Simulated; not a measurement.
Theory: DFT PBE, scalar-relativistic, plane waves, PAW. All cells share a 420 eV cutoff and Γ-centred k meshes spaced at most about 0.3 Å⁻¹ (about 0.25 or finer for metals, 2π included). No spin polarisation.

Each guess is relaxed in cell and atoms at zero pressure, on a coarse mesh first where it starts far from rest and then on a converged one. The steps can't lower the symmetry of the start, but it can rise. Energies are static (0 K, no zero-point motion).

Two unrelaxed guesses for Nb₃B₄:

Guess 1.

Space group P6/mmm (No. 191). a = 3.845 Å, b = 3.845 Å, c = 5.938 Å, α = 90.00°, β = 90.00°, γ = 120.00°
```
atom  site  symmetry       x       y       z
  Nb    2c      -6m2  0.3333  0.6667  0.0000
  Nb    1b     6/mmm  0.0000  0.0000  0.5000
   B    4h       3m. 0.3333  0.6667  0.3950
```

Guess 2.

Space group P-43m (No. 215). a = 4.388 Å, b = 4.388 Å, c = 4.388 Å, α = 90.00°, β = 90.00°, γ = 90.00°
| atom | site | symmetry | x | y | z |
| --- | --- | --- | --- | --- | --- |
| Nb | 3d | -42.m | 0.0000 | 0.0000 | 0.5000 |
| B | 4e | .3m | 0.7207 | 0.7207 | 0.7207 |

Question: Where do they end, and which end is lower?

Answer: Guess 2 ends lower, by 0.72 eV/atom. Guess 1: P6/mmm at 10.9 Å³/atom → P6/mmm at 13.5 Å³/atom; Guess 2: P-43m at 12.1 Å³/atom → P-43m at 12.2 Å³/atom. Counting B atoms around Nb (those within 1.25 times the shortest such distance or 1.15 times the sum of covalent radii, 1.27 where that leaves under three; a slash parts the counts of unlike sites), the end of guess 1 has Nb 2/12 and the end of guess 2 has Nb 4. The end of guess 1 holds B–B pairs (shortest 1.59 Å); the end of guess 2 holds B–B units of three or more atoms (shortest 1.73 Å). End of guess 1. Conventional cell: a = 4.267 Å, c = 6.007 Å. Around Nb on a site of symmetry -6m2 lie 2 B at 2.21 Å and 3 Nb at 2.46 Å; Nb on a site of symmetry 6/mmm is surrounded by 12 B at 2.59 Å; around B lie 1 B at 1.59 Å, 1 Nb at 2.21 Å, 3 B at 2.46 Å and 3 Nb at 2.59 Å. End of guess 2. Conventional cell: a = 4.402 Å. Nb is surrounded by 4 B at 2.33 Å; around B lie 3 B at 1.73 Å and 3 Nb at 2.33 Å.

Ends held by symmetry can be saddle points. Neither end is the lowest form computed: that has space group Immm (No. 71), is reached from a cell as deposited in COD and lies 1.16 eV/atom below the better end. Even the lowest of the cells shown lies +0.36 eV/atom against the elements. Some types were kept out of the candidates beforehand, so the set may lack a known form.
